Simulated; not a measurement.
Density of states of YNi₂B₂C (I4/mmm, a = 3.502 Å, b = 3.502 Å, c = 10.329 Å, α = 90.00°, β = 90.00°, γ = 90.00°), in states per eV and primitive cell, averaged over bins of 0.5 eV. Level of theory: DFT PBEsol, scalar-relativistic, plane waves, PAW.

Plane waves to 420 eV, a k mesh through Γ of 14×14×14 on the computed 6-atom cell and Gaussian smearing (0.10 eV); no spin polarisation.

The cell is relaxed at this level. The states (both spins) are summed by tetrahedra on a 21×21×21 mesh at the self-consistent density. Energies are bin centres; the table starts no lower than −8 eV and ends at 6 eV, or lower where the solved bands end.

It is a metal at this level.

```csv
E − E_F (eV),total,Ni 3d,Y 4d,B 2p,C 2p
-7.80,0.46,0.03,0.03,0.15,0.05
-7.30,0.77,0.06,0.03,0.28,0.09
-6.80,1.15,0.13,0.04,0.44,0.14
-6.30,1.56,0.22,0.05,0.61,0.24
-5.80,2.70,0.71,0.13,0.96,0.38
-5.30,3.32,1.16,0.15,1.09,0.47
-4.80,3.62,1.09,0.30,1.18,0.83
-4.30,3.48,1.39,0.17,1.17,0.57
-3.80,4.41,2.44,0.25,1.23,0.29
-3.30,5.27,3.86,0.32,0.63,0.24
-2.80,7.17,5.83,0.31,0.42,0.18
-2.30,5.42,4.47,0.23,0.27,0.29
-1.80,10.84,9.10,0.44,0.25,0.76
-1.30,4.24,2.98,0.26,0.32,0.49
-0.80,1.57,0.75,0.25,0.23,0.19
-0.30,1.32,0.63,0.28,0.22,0.07
0.20,3.17,1.31,0.64,0.58,0.13
0.70,2.23,0.68,0.55,0.52,0.12
1.20,1.18,0.26,0.44,0.28,0.09
1.70,1.07,0.20,0.35,0.23,0.13
2.20,2.03,0.36,0.48,0.55,0.27
2.70,2.07,0.33,0.50,0.67,0.24
3.20,1.58,0.20,0.50,0.49,0.15
3.70,1.72,0.18,0.81,0.42,0.10
4.20,2.75,0.20,1.75,0.38,0.09
4.70,3.60,0.21,2.16,0.62,0.15
5.20,3.50,0.16,2.01,0.72,0.16
5.70,2.46,0.09,1.28,0.47,0.12
```

The columns after the total are the main Löwdin projections on the occupied valence shells of the potentials; 5 others are left out. The rest of the total lies in those, in shells that are empty in the free atom, which aren't projected, and between the atoms.

Spin polarisation was left out, and a magnetic state may lie lower.

A ferromagnetic start lost its moments in a first run, so spin was left out; other magnetic orders weren't tried.

Whether YNi2B2C exists in this form wasn't checked.

Time and hardware: 5 timed runs behind this needed 0.39 to 90 s of wall time each (median 1.7 s), on 1 to 8 threads of Arm Neoverse V2 (where recorded). Of these: PBEsol single point, 90 s on 2 threads. Launch command of the longest: `dft run input.yaml --threads 2 --pin off --max-ram 5120MiB --backend cpu --events-out ev --progress --plain --runs-dir out`. Some hosts were shared with other jobs. The program was a development build.
